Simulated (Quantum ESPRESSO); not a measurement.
# HfS2 (P-3m1) in Quantum ESPRESSO: settings compared

Aim: see how the results for HfS2 move with the level of theory and the settings. Levels: PBEsol+U, PBE+D2. Tasks: Hubbard U by linear response, phonons.

Program: Quantum ESPRESSO 7.5. These are calculated values, not measurements. Logs are shortened: lines on timing, memory, paths and dates and some standing lists are left out, and cuts for length are marked.

**Measured values to compare with.**

“Stress-Tuned Optical Transitions in Layered 1T-MX2 (M=Hf, Zr, Sn; X=S, Se) Crystals”, 2022, pmc:9565717 quotes, for a bulk crystal of HfS2: band gap 1.96 eV (indirect).

The runs below are set against these values where they give the same quantity.

## 1. Starting point

It takes space group P-3m1 (No. 164, trigonal). The conventional cell has a = 3.640 Å, b = 3.640 Å, c = 6.056 Å, α = 90.00°, β = 90.00°, γ = 120.00°. Around Hf (site symmetry -3m) lie 6 S at 2.54 Å. Around S (site symmetry 3m) lie 3 Hf at 2.54 Å.

The cell is a database's computed one.

## 2. Hubbard U by linear response, PBEsol+U

Contents of pw.in:

```
&CONTROL
  calculation = 'scf'
  prefix = 'pwscf'
  outdir = './tmp'
  pseudo_dir = './pseudo'
  tprnfor = .true.
  tstress = .true.
  disk_io = 'low'
/
&SYSTEM
  ibrav = 0
  nat = 3
  ntyp = 2
  ecutwfc = 58
  nbnd = 22
  occupations = 'smearing'
  smearing = 'fd'
  degauss = 0.00367493
/
&ELECTRONS
  conv_thr = 6d-10
  electron_maxstep = 120
  mixing_beta = 0.3
/
ATOMIC_SPECIES
Hf   178.4900 Hf.upf
S     32.0600 S.upf
CELL_PARAMETERS angstrom
   3.6396641800    0.0000000000    0.0000000000
  -1.8198320900    3.1520416411    0.0000000000
   0.0000000000    0.0000000000    6.0555624700
ATOMIC_POSITIONS crystal
Hf     0.0000000000    0.0000000000    0.0000000000
S      0.3333333333    0.6666666667    0.2360479500
S      0.6666666667    0.3333333333    0.7639520500
K_POINTS automatic
6 6 4 0 0 0
HUBBARD {ortho-atomic}
U Hf-5d 0.0001
```

Contents of scf2.in:

```
&CONTROL
  calculation = 'scf'
  prefix = 'pwscf'
  outdir = './tmp'
  pseudo_dir = './pseudo'
  tprnfor = .true.
  tstress = .true.
  disk_io = 'low'
/
&SYSTEM
  ibrav = 0
  nat = 3
  ntyp = 2
  ecutwfc = 58
  nbnd = 22
  occupations = 'fixed'
/
&ELECTRONS
  conv_thr = 1d-13
  electron_maxstep = 120
  mixing_beta = 0.3
  startingpot = 'file'
  startingwfc = 'file'
/
ATOMIC_SPECIES
Hf   178.4900 Hf.upf
S     32.0600 S.upf
CELL_PARAMETERS angstrom
   3.6396641800    0.0000000000    0.0000000000
  -1.8198320900    3.1520416411    0.0000000000
   0.0000000000    0.0000000000    6.0555624700
ATOMIC_POSITIONS crystal
Hf     0.0000000000    0.0000000000    0.0000000000
S      0.3333333333    0.6666666667    0.2360479500
S      0.6666666667    0.3333333333    0.7639520500
K_POINTS automatic
6 6 4 0 0 0
HUBBARD {ortho-atomic}
U Hf-5d 0.0001
```

Contents of hp.in:

```
&INPUTHP
  prefix = 'pwscf'
  outdir = './tmp'
  nq1 = 1
  nq2 = 1
  nq3 = 1
  conv_thr_chi = 1d-06
  niter_max = 80
  iverbosity = 1
  alpha_mix(1) = 0.3
/
```

Potentials or basis: PseudoDojo 0.4.1 SR PBEsol standard.

On the command line:

```console
> OMP_NUM_THREADS=1 pw.x -in pw.in > pw.out
> OMP_NUM_THREADS=1 pw.x -in scf2.in > scf2.out
> OMP_NUM_THREADS=1 hp.x -in hp.in > hp.out
```

pw.out:

```text
This program is part of the open-source Quantum ESPRESSO suite
     for quantum simulation of materials; please cite
[... 9 lines left out ...]
     --------------------
     sticks:   dense  smooth     PW     G-vecs:    dense   smooth      PW
     Sum         757     757    223                27991    27991    4477

     Using Slab Decomposition

     bravais-lattice index     =            0
     lattice parameter (alat)  =       6.8780  a.u.
     unit-cell volume          =     468.8181 (a.u.)^3
     number of atoms/cell      =            3
     number of atomic types    =            2
     number of electrons       =        24.00
     number of Kohn-Sham states=           22
     kinetic-energy cutoff     =      58.0000  Ry
     charge density cutoff     =     232.0000  Ry
     scf convergence threshold =      6.0E-10
     mixing beta               =       0.3000
     number of iterations used =            8  plain     mixing
     Exchange-correlation= PBESOL
                           (   1   4  10   8   0   0   0)
     Hubbard projectors: ortho-atomic
     Hubbard parameters of DFT+U (Dudarev formulation) in eV:
     U(Hf-5d) =  0.0001

     Internal variables: lda_plus_u =T, lda_plus_u_kind = 0

     Internal variables: orbital_resolved =F, hub_pot_fix =F, apply_U = F

     celldm(1)=   6.877968  celldm(2)=   0.000000  celldm(3)=   0.000000
     celldm(4)=   0.000000  celldm(5)=   0.000000  celldm(6)=   0.000000

     crystal axes: (cart. coord. in units of alat)
               a(1) = (   1.000000   0.000000   0.000000 )
               a(2) = (  -0.500000   0.866025   0.000000 )
               a(3) = (   0.000000   0.000000   1.663770 )

     reciprocal axes: (cart. coord. in units 2 pi/alat)
               b(1) = (  1.000000  0.577350 -0.000000 )
               b(2) = (  0.000000  1.154701  0.000000 )
               b(3) = (  0.000000 -0.000000  0.601045 )

     PseudoPot. # 1 for Hf read from file:
     Hf.upf
     Pseudo is Norm-conserving + core correction, Zval = 12.0
     Generated using ONCVPSP code by D. R. Hamann
     Using radial grid of 1656 points,  8 beta functions with:
                l(1) =   0
                l(2) =   0
                l(3) =   1
                l(4) =   1
                l(5) =   2
                l(6) =   2
                l(7) =   3
                l(8) =   3

     PseudoPot. # 2 for S  read from file:
     S.upf
     Pseudo is Norm-conserving + core correction, Zval =  6.0
     Generated using ONCVPSP code by D. R. Hamann
     Using radial grid of 1146 points,  6 beta functions with:
                l(1) =   0
                l(2) =   0
                l(3) =   1
                l(4) =   1
                l(5) =   2
                l(6) =   2

     atomic species   valence    mass     pseudopotential
     Hf               12.00   178.49000     Hf( 1.00)
     S                 6.00    32.06000     S ( 1.00)

     12 Sym. Ops., with inversion, found

   Cartesian axes

     site n.     atom                  positions (alat units)
         1        Hf     tau(   1) = (   0.0000000   0.0000000   0.0000000  )
         2        S      tau(   2) = (  -0.0000000   0.5773503   0.3927294  )
         3        S      tau(   3) = (   0.5000000   0.2886751   1.2710402  )

     number of k points=    24  Fermi-Dirac smearing, width (Ry)=  0.0037
                       cart. coord. in units 2pi/alat
        k(    1) = (   0.0000000   0.0000000   0.0000000), wk =   0.0138889
        k(    2) = (   0.0000000   0.0000000   0.1502612), wk =   0.0277778
        k(    3) = (   0.0000000   0.0000000  -0.3005224), wk =   0.0138889
        k(    4) = (   0.0000000   0.1924501   0.0000000), wk =   0.0833333
        k(    5) = (   0.0000000   0.1924501   0.1502612), wk =   0.0833333
        k(    6) = (   0.0000000   0.1924501  -0.3005224), wk =   0.0833333
[... 16 lines left out ...]
        k(   23) = (   0.0000000   0.3849002  -0.1502612), wk =   0.0833333
        k(   24) = (  -0.1666667   0.4811252  -0.1502612), wk =   0.1666667

     Dense  grid:    27991 G-vectors     FFT dimensions: (  36,  36,  60)

     Initial potential from superposition of free atoms

     starting charge      23.9983, renormalised to      24.0000

     STARTING HUBBARD OCCUPATIONS:

     =================== HUBBARD OCCUPATIONS ===================
     ------------------------ ATOM    1 ------------------------
     Tr[ns(  1)] =   2.00000
     eigenvalues:
       0.200  0.200  0.200  0.200  0.200
     eigenvectors (columns):
       1.000  0.000  0.000  0.000  0.000
       0.000  1.000  0.000  0.000  0.000
       0.000  0.000  1.000  0.000  0.000
       0.000  0.000  0.000  1.000  0.000
       0.000  0.000  0.000  0.000  1.000
     occupation matrix ns (before diag.):
       0.200  0.000  0.000  0.000  0.000
       0.000  0.200  0.000  0.000  0.000
       0.000  0.000  0.200  0.000  0.000
       0.000  0.000  0.000  0.200  0.000
       0.000  0.000  0.000  0.000  0.200

     Number of occupied Hubbard levels =    2.0000

     Atomic wfc used for Hubbard projectors are orthogonalized

     Starting wfcs are   18 randomized atomic wfcs +    4 random wfcs

     Self-consistent Calculation

     iteration #  1     ecut=    58.00 Ry     beta= 0.30
     Davidson diagonalization with overlap
     ethr =  1.00E-02,  avg # of iterations =  6.6

     =================== HUBBARD OCCUPATIONS ===================
     ------------------------ ATOM    1 ------------------------
     Tr[ns(  1)] =   2.29534
     eigenvalues:
       0.160  0.171  0.171  0.323  0.323
     eigenvectors (columns):
       1.000 -0.000  0.000 -0.000  0.000
       0.000  0.376 -0.510 -0.634 -0.443
      -0.000  0.510  0.376 -0.443  0.634
      -0.000 -0.623 -0.459 -0.363  0.519
      -0.000 -0.459  0.623 -0.519 -0.363
     occupation matrix ns (before diag.):
       0.160  0.000  0.000  0.000  0.000
       0.000  0.262  0.000 -0.000  0.074
       0.000  0.000  0.262  0.074  0.000
       0.000 -0.000  0.074  0.232 -0.000
       0.000  0.074  0.000 -0.000  0.232

     Number of occupied Hubbard levels =    2.2953

     Threshold (ethr) on eigenvalues was too large:
     Diagonalizing with lowered threshold

     Davidson diagonalization with overlap
     ethr =  8.02E-04,  avg # of iterations =  1.4

     total energy              =    -157.16888270 Ry
     estimated scf accuracy    <       0.19198629 Ry

     iteration #  2     ecut=    58.00 Ry     beta= 0.30
     Davidson diagonalization with overlap
     ethr =  8.00E-04,  avg # of iterations =  1.1

     total energy              =    -157.17779341 Ry
     estimated scf accuracy    <       0.03192832 Ry

     iteration #  3     ecut=    58.00 Ry     beta= 0.30
     Davidson diagonalization with overlap
     ethr =  1.33E-04,  avg # of iterations =  3.8

     total energy              =    -157.18092428 Ry
     estimated scf accuracy    <       0.00532562 Ry
[... 33 lines left out ...]
     total energy              =    -157.18133544 Ry
     estimated scf accuracy    <       0.00000014 Ry

     iteration #  9     ecut=    58.00 Ry     beta= 0.30
     Davidson diagonalization with overlap
     ethr =  6.03E-10,  avg # of iterations =  2.0

     total energy              =    -157.18133546 Ry
     estimated scf accuracy    <          1.5E-09 Ry

     iteration # 10     ecut=    58.00 Ry     beta= 0.30
     Davidson diagonalization with overlap
     ethr =  6.42E-12,  avg # of iterations =  4.0

     End of self-consistent calculation

     =================== HUBBARD OCCUPATIONS ===================
     ------------------------ ATOM    1 ------------------------
     Tr[ns(  1)] =   2.71008
     eigenvalues:
       0.200  0.208  0.208  0.369  0.369
     eigenvectors (columns):
       1.000 -0.000  0.000 -0.000  0.000
       0.000  0.353 -0.506 -0.662 -0.425
      -0.000  0.506  0.353 -0.425  0.662
      -0.000 -0.646 -0.450 -0.333  0.519
      -0.000 -0.450  0.646 -0.519 -0.333
     occupation matrix ns (before diag.):
       0.200  0.000  0.000  0.000  0.000
       0.000  0.308  0.000 -0.000  0.078
       0.000  0.000  0.308  0.078  0.000
       0.000 -0.000  0.078  0.270 -0.000
       0.000  0.078  0.000 -0.000  0.270

     Number of occupied Hubbard levels =    2.7101

          k = 0.0000 0.0000 0.0000 (  3489 PWs)   bands (ev):

   -55.3232 -23.9772 -23.8663 -23.8663  -6.3553  -4.6764   2.0459   3.8735
     3.8735   6.5775   6.6111   6.6111   8.6066   8.6066   9.2827  11.9828
    12.1969  12.1969  12.3926  16.1375  16.1375  18.1438

          k = 0.0000 0.0000 0.1503 (  3508 PWs)   bands (ev):

   -55.3232 -23.9773 -23.8663 -23.8663  -6.2811  -4.8116   2.4247   3.8863
     3.8863   5.8160   6.5657   6.5657   8.5914   8.5914   9.4524  12.3508
    12.3508  12.4989  12.8000  16.2131  16.2131  16.7928

          k = 0.0000 0.0000-0.3005 (  3508 PWs)   bands (ev):

   -55.3232 -23.9774 -23.8663 -23.8663  -6.1934  -4.9578   2.9583   3.8994
     3.8994   5.0050   6.5211   6.5211   8.5760   8.5760   9.5312  12.5175
    12.5175  12.7151  13.9027  15.5254  16.2468  16.2468
[... 25 lines left out ...]
          k = 0.0000 0.3849 0.1503 (  3482 PWs)   bands (ev):

   -55.3185 -24.0114 -23.9487 -23.8991  -5.3607  -4.7794   2.3841   3.2311
     4.0988   4.1505   5.5652   6.0483   7.9684  10.2630  10.6652  12.0694
    12.4080  13.3981  13.7148  16.4678  17.1047  17.6230

          k = 0.0000 0.3849-0.3005 (  3490 PWs)   bands (ev):

   -55.3185 -24.0114 -23.9487 -23.8991  -5.2771  -4.8789   2.4269   3.1129
     4.1529   4.4491   5.5482   5.7681   7.9510  10.3076  10.5425  12.2844
    12.4184  13.2137  13.8030  16.0979  17.8824  18.0451

          k = 0.0000-0.5774 0.0000 (  3498 PWs)   bands (ev):

   -55.3169 -24.0585 -23.9392 -23.9100  -5.0994  -4.6648   1.8040   3.7669
     4.1893   4.2257   4.8721   5.4003   7.9024  10.6517  10.6580  12.9180
    13.0955  13.1774  14.5647  16.0967  16.4322  16.8662

          k = 0.0000-0.5774 0.1503 (  3496 PWs)   bands (ev):

   -55.3169 -24.0585 -23.9393 -23.9100  -5.1304  -4.6232   1.7598   3.4689
     4.1321   4.3065   5.3251   5.4919   7.8484  10.6525  10.6681  12.4377
    12.8566  13.5338  13.9539  15.5532  16.6065  16.9812

          k = 0.0000-0.5774-0.3005 (  3500 PWs)   bands (ev):

   -55.3169 -24.0585 -23.9393 -23.9100  -5.1571  -4.5857   1.7127   3.2953
     4.0813   4.3468   5.5781   5.7321   7.7555  10.6463  10.6933  12.3496
    12.6546  12.9848  14.2396  14.6711  17.1948  17.7456

          k = 0.1667 0.2887 0.0000 (  3481 PWs)   bands (ev):

   -55.3193 -23.9781 -23.9539 -23.9029  -5.5262  -4.7931   3.0029   3.3497
     3.6359   4.2995   5.0248   6.1522   8.8600   9.4261  10.6060  11.5701
    12.7775  14.8262  14.8805  15.5325  16.1040  16.8140

          k = 0.1667 0.2887 0.1503 (  3499 PWs)   bands (ev):

   -55.3193 -23.9781 -23.9540 -23.9029  -5.4658  -4.8668   2.9158   3.2474
     3.8790   4.4149   5.0141   6.0568   8.9319   9.2759  10.6940  11.6635
    12.3156  14.5803  15.3257  15.4109  16.3512  16.8302

          k = 0.1667 0.2887-0.3005 (  3502 PWs)   bands (ev):
[... 41 lines left out ...]
          k = 0.0000 0.1925-0.1503 (  3516 PWs)   bands (ev):

   -55.3216 -23.9679 -23.9151 -23.8773  -5.9670  -4.8436   2.7304   3.4675
     4.0627   5.0639   5.9135   6.1431   8.4780   9.3837   9.9109  11.5682
    12.4174  13.7250  14.1579  15.7624  16.8332  17.0203

          k = 0.0000 0.3849-0.1503 (  3482 PWs)   bands (ev):

   -55.3185 -24.0114 -23.9487 -23.8991  -5.2748  -4.8894   2.6038   3.2551
     4.1872   4.2176   5.4351   5.4406   8.0499  10.2904  10.4216  12.6901
    12.8893  13.2257  14.6457  15.9476  17.2229  17.3822

          k =-0.1667 0.4811-0.1503 (  3492 PWs)   bands (ev):

   -55.3169 -24.0336 -23.9403 -23.9345  -4.9787  -4.7977   2.2795   3.2414
     4.0631   4.4031   4.6585   5.2441   8.7974  10.0005  10.6296  12.1256
    13.5403  13.7119  14.6618  16.0442  16.4275  16.8087

     the Fermi energy is     7.2012 ev

!    total energy              =    -157.18133547 Ry
     estimated scf accuracy    <          2.2E-10 Ry
     smearing contrib. (-TS)   =      -0.00000009 Ry
     internal energy E=F+TS    =    -157.18133538 Ry

     The total energy is F=E-TS. E is the sum of the following terms:
     one-electron contribution =     -60.18926018 Ry
     hartree contribution      =      37.02595785 Ry
     xc contribution           =     -40.90129958 Ry
     ewald contribution        =     -93.11674049 Ry
     Hubbard energy            =       0.00000702 Ry

     convergence has been achieved in  10 iterations

     Forces acting on atoms (cartesian axes, Ry/au):

     atom    1 type  1   force =     0.00000000    0.00000000    0.00000000
     atom    2 type  2   force =     0.00000000    0.00000000   -0.00194437
     atom    3 type  2   force =     0.00000000    0.00000000    0.00194437

     Total force =     0.002750     Total SCF correction =     0.000013

     Computing stress (Cartesian axis) and pressure

          total   stress  (Ry/bohr**3)                   (kbar)     P=      -15.78
  -0.00014050   0.00000000   0.00000000          -20.67        0.00        0.00
   0.00000000  -0.00014050   0.00000000            0.00      -20.67        0.00
   0.00000000   0.00000000  -0.00004073            0.00        0.00       -5.99

=------------------------------------------------------------------------------=
   JOB DONE.
=------------------------------------------------------------------------------=
```

It took 2.5 min on 1 thread of Arm Neoverse V1, shared host; peak memory 0.11 GiB.

Results:

- Free energy: -2138.5610 eV
- Pressure: -1.6 GPa
- Largest force: 0.050 eV/Å
- Band gap on the k mesh: 1.14 eV, indirect (least direct gap 1.92 eV)
- Hubbard U from linear response: 2.02 eV

Forces in eV/Å, atoms in the order of the input:
```
Hf   0.000  0.000  0.000
S    0.000  0.000 -0.050
S    0.000  0.000  0.050
```

Levels at points of the mesh, in eV from the valence-band top:
```
             k point  band 10  band 11  band 12  band 13  band 14  band 15
  (0.00, 0.00, 0.00)    -0.03     0.00     0.00     2.00     2.00     2.67
 (0.00, 0.00, -0.50)    -1.61    -0.09    -0.09     1.96     1.96     2.92
 (0.00, -0.50, 0.00)    -2.39    -1.74    -1.21     1.29     4.04     4.05
(0.00, -0.50, -0.50)    -2.26    -1.03    -0.88     1.14     4.04     4.08
```

Eigenvalues of the final occupation matrices:
| site | spin | trace | eigenvalues |
| --- | --- | --- | --- |
| Hf 1 5d | each | 1.35 | 0.20 0.21 0.21 0.37 0.37 |

Hubbard U from linear response:
```
site  manifold  U (eV)
   1     Hf-5d    2.02
```

Caveat: the computed U isn't converged in cell size; spin-orbit coupling is left out, which moves the levels of the heavy elements; this functional lacks dispersion, which binds the layers, so the pressure and a relaxed spacing across them are unreliable.

(Continued in part 2 of 2.)
